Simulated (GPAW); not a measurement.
# NbAl3 (I4/mmm) in GPAW: notebook

The runs below take NbAl3 through band structure, equation of state, with PBEsol, LDA.

Program: GPAW 26.7.0. These are calculated values, not measurements. Logs are shortened: lines on timing, memory, paths and dates and some standing lists are left out, and cuts for length are marked. The log counts tension as positive stress, the text compression.

**1. The crystal as given**

Symmetry: I4/mmm, No. 139, tetragonal system. The conventional cell has a = 3.834 Å, b = 3.834 Å, c = 8.585 Å, α = 90.00°, β = 90.00°, γ = 90.00°. Nb (site symmetry 4/mmm) has 12 Al at 2.71 to 2.88 Å as nearest neighbours. Al (site symmetry -4m2) is surrounded by 8 Al at 2.71 to 2.88 Å and 4 Nb at 2.88 Å. Around Al (site symmetry 4/mmm) lie 4 Nb at 2.71 Å and 8 Al at 2.88 Å.

The cell comes from a database or a generator and needn't be the stable form of this composition.

**2. Band structure, PBEsol**

Contents of run.py:

```python
from ase import Atoms
from ase.dft.bandgap import bandgap
from ase.io import write
from ase.units import GPa
from gpaw import GPAW, PW, setup_paths

setup_paths.insert(0, '.')

atoms = Atoms(['Nb', 'Al', 'Al', 'Al'],
              cell=[[-1.9169829227, 1.9169829227, 4.2924503537],
                    [1.9169829227, -1.9169829227, 4.2924503537],
                    [1.9169829227, 1.9169829227, -4.2924503537]],
              scaled_positions=[[0.0, 0.0, 0.0],
                                [0.25, 0.75, 0.5],
                                [0.75, 0.25, 0.5],
                                [0.5, 0.5, 0.0]],
              pbc=True)

calc = GPAW(mode=PW(600),
            xc='PBEsol',
            kpts={'size': (7, 7, 7), 'gamma': True},
            occupations={'name': 'fermi-dirac', 'width': 0.05},
            nbands=24,
            convergence={'density': 1e-05, 'energy': 1e-05},
            maxiter=150,
            txt='gpaw.txt')
atoms.calc = calc
energy = atoms.get_potential_energy()
forces = atoms.get_forces()
stress = atoms.get_stress()
calc.write('gs.gpw')
write('result.traj', atoms)
print(f'Energy: {energy:.6f} eV')
print('Forces (eV/A):')
print(forces.round(4))
print('Stress (GPa):', (stress / GPa).round(3))
print('Fermi level:', round(calc.get_fermi_level(), 4), 'eV')
print(f'Gap: {bandgap(calc)[0]:.4f} eV, direct: {bandgap(calc, direct=True)[0]:.4f} eV')

path = atoms.cell.bandpath('GXYSGZS1NPY1Z,XP', npoints=80, eps=1e-4)
bs_calc = calc.fixed_density(kpts=path, symmetry='off', nbands=38,
                             convergence={'bands': 'CBM+6.0', 'eigenstates': 1e-6}, txt='bands.txt')
bs = bs_calc.band_structure()
bs.write('bs.json')
print(f'Gap on the path: {bandgap(bs_calc)[0]:.4f} eV')
```

Potentials or basis: PAW data sets generated in the run's folder for this functional, pw.

Launch:

```
$ gpaw-setup -f PBEsol Al Nb
$ OMP_NUM_THREADS=1 python run.py
```

gpaw.txt:

```text
__  _  _
 | _ |_)|_||  |
 |__||  | ||/\| - 26.7.0

Input parameters:
  mode=PW(ecut=600.0),
  convergence={'density': 1e-05, 'energy': 1e-05},
  kpts=MonkhorstPack(size=(7, 7, 7), gamma=True),
  maxiter=150,
  nbands=24,
  occupations=Occupations(name='fermi-dirac', width=0.05),
  xc=XC(name='PBEsol')

Diagonalizing LCAO Hamiltonian
Converting LCAO to pw mode

       Al
         Al

            Al

       Nb

Atoms  # Å, Bohr magnetons
|   | symbol |        x |        y |        z |    initial magnetic moments |
|---|--------|----------|----------|----------|-----------------------------|
| 0 |     Nb | 0.000000 | 0.000000 | 0.000000 | ( 0.0000,  0.0000,  0.0000) |
| 1 |     Al | 1.916983 | 0.000000 | 2.146225 | ( 0.0000,  0.0000,  0.0000) |
| 2 |     Al | 0.000000 | 1.916983 | 2.146225 | ( 0.0000,  0.0000,  0.0000) |
| 3 |     Al | 0.000000 | 0.000000 | 4.292450 | ( 0.0000,  0.0000,  0.0000) |

Unit cell  # Å
| periodic |         x |         y |         z |  lengths |     angles |
|----------|-----------|-----------|-----------|----------|------------|
|      yes | -1.916983 |  1.916983 |  4.292450 | 5.076887 | 135.631005 |
|      yes |  1.916983 | -1.916983 |  4.292450 | 5.076887 | 135.631005 |
|      yes |  1.916983 |  1.916983 | -4.292450 | 5.076887 |  64.551326 |

Number of symmetries: 16
Symmetry operations  # r_c * U_cc + t_c -> r_c
|    | kind |            matrix            |
|----|------|------------------------------|
|  0 |  σ   |  1, 1, 1,  0, 0,-1,  0,-1, 0 |
|  1 |  C4  |  1, 1, 1,  0, 0,-1, -1, 0, 0 |
|  2 |  E   |  1, 0, 0,  0, 1, 0,  0, 0, 1 |
|  3 |  σ   |  1, 0, 0,  0, 1, 0, -1,-1,-1 |
|  4 |  σ   |  0, 1, 0,  1, 0, 0,  0, 0, 1 |
|  5 |  C2  |  0, 1, 0,  1, 0, 0, -1,-1,-1 |
|  6 |  C2  |  0, 0, 1, -1,-1,-1,  1, 0, 0 |
|  7 |  S4  |  0, 0, 1, -1,-1,-1,  0, 1, 0 |
|  8 |  C4  |  0, 0,-1,  1, 1, 1,  0,-1, 0 |
|  9 |  σ   |  0, 0,-1,  1, 1, 1, -1, 0, 0 |
| 10 |  σ   |  0,-1, 0, -1, 0, 0,  1, 1, 1 |
| 11 |  C2  |  0,-1, 0, -1, 0, 0,  0, 0,-1 |
| 12 |  C2  | -1, 0, 0,  0,-1, 0,  1, 1, 1 |
| 13 |  i   | -1, 0, 0,  0,-1, 0,  0, 0,-1 |
| 14 |  S4  | -1,-1,-1,  0, 0, 1,  1, 0, 0 |
| 15 |  C2  | -1,-1,-1,  0, 0, 1,  0, 1, 0 |

BZ-sampling:
  Number of BZ points: 343
  Number of IBZ points: 40

  Monkhorst-Pack size: [7, 7, 7]
  Monkhorst-Pack shift: [0, 0, 0]

K-points  # in reciprocal-cell coordinates
|     |                                coordinates |     weight |
|-----|--------------------------------------------|------------|
|   0 | (  0.00000000,   0.00000000,   0.00000000) | 0.00291545 |
|   1 | (  0.14285714,  -0.14285714,   0.00000000) | 0.01166181 |
|   2 | (  0.14285714,  -0.14285714,   0.14285714) | 0.01166181 |
|   3 | (  0.14285714,   0.00000000,   0.00000000) | 0.02332362 |
|   4 | (  0.14285714,   0.14285714,  -0.14285714) | 0.00583090 |
|   5 | (  0.28571429,  -0.28571429,   0.00000000) | 0.01166181 |
|   6 | (  0.28571429,  -0.28571429,   0.14285714) | 0.02332362 |
|   7 | (  0.28571429,  -0.28571429,   0.28571429) | 0.01166181 |
|   8 | (  0.28571429,  -0.14285714,   0.00000000) | 0.04664723 |
|   9 | (  0.28571429,  -0.14285714,   0.14285714) | 0.02332362 |
| ... |                                            |            |
|  39 | (  0.42857143,   0.42857143,   0.42857143) | 0.02332362 |

Plane wave coefficients: 2121
Cutoff: 600.0 eV

Spin-components: 1 (collinear spins)
Bands:           24
Projectors:      21
Spin-degeneracy: 2
Datatype:        complex128

Parallelization:
  kpt:    1
  domain: 1
  band:   1

Density:
  Valence electrons: 22.0
  Components: 1
  Grid points: [30 30 30]
  Charge: 0.0  # |e|

Potential:
  Grid points: [30 30 30]

species:
  Nb:
    name:    Niobium
    Z:       41.0
    valence: 13
    core:    28
    charge:  0.0  # [|e|]
    compensation charges:
      type: gauss
      rc: 0.40  # [Å]
      lmax: 2
    cutoffs:
      filter: 2.35  # [Å]
      core: 1.51  # [Å]
    projectors
    | kind |    occ | energy [eV] | rcut [Å] |
    |------|--------|-------------|----------|
    |   4s |  2.000 |     -58.318 |    1.323 |
    |   5s |  1.000 |      -4.011 |    1.323 |
    |   4p |  6.000 |     -34.497 |    1.323 |
    |   5p |  0.000 |      -1.086 |    1.323 |
    |   4d |  4.000 |      -3.056 |    1.244 |
    |    d |        |      24.155 |    1.244 |

    Using partial waves for Nb as LCAO basis

  Al:
    name:    Aluminium
    Z:       13.0
    valence: 3
    core:    10
    charge:  0.0  # [|e|]
    compensation charges:
      type: gauss
      rc: 0.34  # [Å]
      lmax: 2
    cutoffs:
      filter: 1.91  # [Å]
      core: 2.36  # [Å]
    projectors
    | kind |    occ | energy [eV] | rcut [Å] |
    |------|--------|-------------|----------|
    |   3s |  2.000 |      -7.715 |    1.085 |
    |   3p |  1.000 |      -2.689 |    1.085 |
    |    s |        |      19.497 |    1.085 |
    |    p |        |      24.522 |    1.085 |
    |    d |        |       0.000 |    1.085 |

    Using partial waves for Al as LCAO basis

Reference energy: -123618.995179  # eV

eigensolver:
  PPCG
  Converge bands: occupied
  niter=2

density mixing:
  MSR1-Mixer
  Pratt-step length: 0.05
  Maximum mixing coefficient: 0.75
  Old densities: 10
  SVD Regularization: 0.005
  Good broyden scale: 1.0
  Trust region scale: 1.0
  Backstep threshold: 4.0
  History deletion threshold: 6.0
  Fourier metric: weight=20.0, sigma=0.015

occupation numbers:
  Fermi-Dirac:
    width: 0.0500  # eV

poisson solver:
  ecut: 4800.0  # eV

xc functional:
  name: PBEsol with 2 nearest neighbor stencil

convergence criteria:
- Maximum integral of absolute [dens]ity change: 1e-05 electrons / valence electron
- Maximum [total energy] change in last 3 cyles: 1e-05 eV / valence electron
- Maximum integral of absolute [eigenst]ate change: 4e-08 eV^2 / valence electron
maximum number of iterations: 150

SCF iterations
|iter     | |      energy | eigst |  dens |
|---------|-|-------------|-------|-------|
|iter:   1| |  -26.059104 | +0.12 |       |
|iter:   2| |  -25.738100 | -2.22 | -0.93 |
|iter:   3| |  -25.045384 | -1.27 | -0.97 |
|iter:   4| |  -25.030241 | -2.88 | -1.41 |
|iter:   5| |  -25.023141 | -2.85 | -1.68 |
|iter:   6| |  -25.022868 | -4.05 | -2.41 |
|iter:   7| |  -25.022808 | -5.27 | -3.00 |
|iter:   8| |  -25.022809c| -7.60c| -4.02 |
|iter:   9| |  -25.022809c| -7.64c| -4.44 |
|iter:  10| |  -25.022809c| -8.39c| -5.33c|

Converged in 10 steps
Energy contributions relative to reference atoms: (reference = -123618.995179)

Energy contributions:
  Kinetic:          16.716987
  Coulomb:         -14.149987
  Zero:             -0.058869
  External:          0.000000
  Xc:              -27.528115
  Entropy:          -0.005650
  Spinorbit:         0.000000
  ----------------------------
  Free energy:     -25.025635
  Extrapolated:    -25.022809

dipole moment: (-10.304461, -10.304461, -8.330930)  # |e|*Ang

Fermi level: 8.834
Eigenvalues  # (at kpt = [0.000, 0.000, 0.000])
| band index |      eig [eV] | occ [0-2] |
|------------|---------------|-----------|
|          0 |       -45.616 |     2.000 |
|        ... |               |           |
|          2 |       -21.859 |     2.000 |
|          3 |       -21.691 |     2.000 |
|          4 |        -1.576 |     2.000 |
|          5 |         5.037 |     2.000 |
|          6 |         6.023 |     2.000 |
|          7 |         6.144 |     2.000 |
[... 8 lines left out ...]
|         16 |        13.318 |     0.000 |
|         17 |        13.488 |     0.000 |
|        ... |               |           |
|         23 |        22.884 |     0.000 |

No gap
No difference between direct/indirect transitions

Forces  # eV/Ang
|        x |       y |        z |
|----------|---------|----------|
|  0.00000 | 0.00000 | -0.00000 |  # Nb   0
| -0.00000 | 0.00000 |  0.00000 |  # Al   1
|  0.00000 | 0.00000 | -0.00000 |  # Al   2
| -0.00000 | 0.00000 |  0.00000 |  # Al   3

Stress tensor  # eV/Ang^3
|        x |        y |        z |
|----------|----------|----------|
| 0.005951 | 0.000000 | 0.000000 |
| 0.000000 | 0.005951 | 0.000000 |
| 0.000000 | 0.000000 | 0.004192 |

# Writing to gs.gpw (mode='')
```

stdout:

```text
Energy: -25.022809 eV
Forces (eV/A):
[[ 0.  0. -0.]
 [-0.  0.  0.]
 [ 0.  0. -0.]
 [-0.  0.  0.]]
Stress (GPa): [0.953 0.953 0.672 0.    0.    0.   ]
Fermi level: 8.8337 eV
Gap: 0.0000 eV, direct: 0.0000 eV
Gap on the path: 0.0000 eV
```

Wall time 2.1 min (1 thread of Arm Neoverse V2, shared host); peak memory 0.4 GiB.

Results:

```
Free energy             : -25.0256 eV
Pressure                : -0.9 GPa
Band gap along the path : none (metal or under the smearing width)
```

Levels at the corners of the path, in eV from the Fermi level:
```
point  band 8  band 9  band 10  band 11  band 12  band 13  band 14  band 15
    Γ   -2.69   -2.07    -2.07     0.07     1.63     1.63     1.90     2.26
    X   -3.98   -2.83    -2.66    -2.04     1.58     1.72     2.67     2.93
    Y   -3.75   -2.74    -2.09    -1.90     1.28     1.78     2.12     3.56
    S   -2.04   -1.67    -1.28    -0.23     1.17     2.02     2.71     2.95
    Γ   -2.69   -2.07    -2.07     0.07     1.63     1.63     1.90     2.26
    Z   -1.09   -1.09    -0.99    -0.09    -0.09     0.23     3.06     5.35
   S1   -2.04   -1.67    -1.28    -0.23     1.17     2.02     2.71     2.95
    N   -3.03   -2.11    -1.25    -0.32     1.53     1.85     2.80     2.88
    P   -4.66   -2.37    -2.37    -1.50     0.56     1.59     1.72     3.38
   Y1   -3.75   -2.74    -2.09    -1.90     1.28     1.78     2.12     3.56
    Z   -1.09   -1.09    -0.99    -0.09    -0.09     0.23     3.06     5.35
    X   -3.98   -2.83    -2.66    -2.04     1.58     1.72     2.67     2.93
    P   -4.66   -2.37    -2.37    -1.50     0.56     1.59     1.72     3.38
```

**3. Equation of state, LDA**

Contents of run.py:

```python
from ase import Atoms
from ase.eos import EquationOfState
from ase.io import Trajectory
from ase.units import GPa
from gpaw import GPAW, PW

atoms = Atoms(['Nb', 'Al', 'Al', 'Al'],
              cell=[[-1.9169829227, 1.9169829227, 4.2924503537],
                    [1.9169829227, -1.9169829227, 4.2924503537],
                    [1.9169829227, 1.9169829227, -4.2924503537]],
              scaled_positions=[[0.0, 0.0, 0.0],
                                [0.25, 0.75, 0.5],
                                [0.75, 0.25, 0.5],
                                [0.5, 0.5, 0.0]],
              pbc=True)

traj = Trajectory('eos.traj', 'w')
volumes, energies = [], []
for x in [0.94, 0.96, 0.98, 1.0, 1.02, 1.04, 1.06]:
    a = atoms.copy()
    a.set_cell(atoms.cell * x**(1 / 3), scale_atoms=True)
    calc = GPAW(mode=PW(600),
                xc='LDA',
                kpts={'size': (7, 7, 7), 'gamma': True},
                occupations={'name': 'fermi-dirac', 'width': 0.05},
                nbands=24,
                convergence={'density': 1e-05, 'energy': 1e-05},
                maxiter=150,
                txt=f'eos-{x:.2f}.txt')
    a.calc = calc
    energies.append(a.get_potential_energy(force_consistent=True))
    volumes.append(a.get_volume())
    p = -a.get_stress()[:3].mean() / GPa
    calc.write(f'eos-{x:.2f}.gpw')
    traj.write(a)
    print(f'{x:.2f} {volumes[-1]:10.4f} A^3 {energies[-1]:14.6f} eV {p:9.3f} GPa', flush=True)

v0, e0, B = EquationOfState(volumes, energies, eos='birchmurnaghan').fit()
print(f'V0 = {v0:.4f} A^3, E0 = {e0:.6f} eV, B0 = {B / GPa:.2f} GPa')
```

Potentials or basis: the program's PAW data sets (release 1.2.1) made for this functional, pw.

Launch:

```
$ OMP_NUM_THREADS=1 python run.py
```

It took 6 min on 1 thread of Arm Neoverse V2, shared host; peak memory 0.36 GiB.

The run converged. Its results:

| Item | Value |
| --- | --- |
| Equilibrium volume | 15.31 Å³/atom |
| Bulk modulus at fixed shape and positions | 139 GPa |
| Pressure derivative of the bulk modulus | 4.1 |

Energy against volume, from the lowest point:
```
volume (Å³/atom)  energy (meV/atom)
          14.828               6.45
          15.143               0.23
          15.459               0.00
          15.774               5.16
          16.089              15.18
          16.405              29.57
          16.720              47.89
```

Caveat: the cell was scaled at fixed shape and fractional positions, which overstates the stiffness of a crystal with free parameters, most of all of layers and chains.
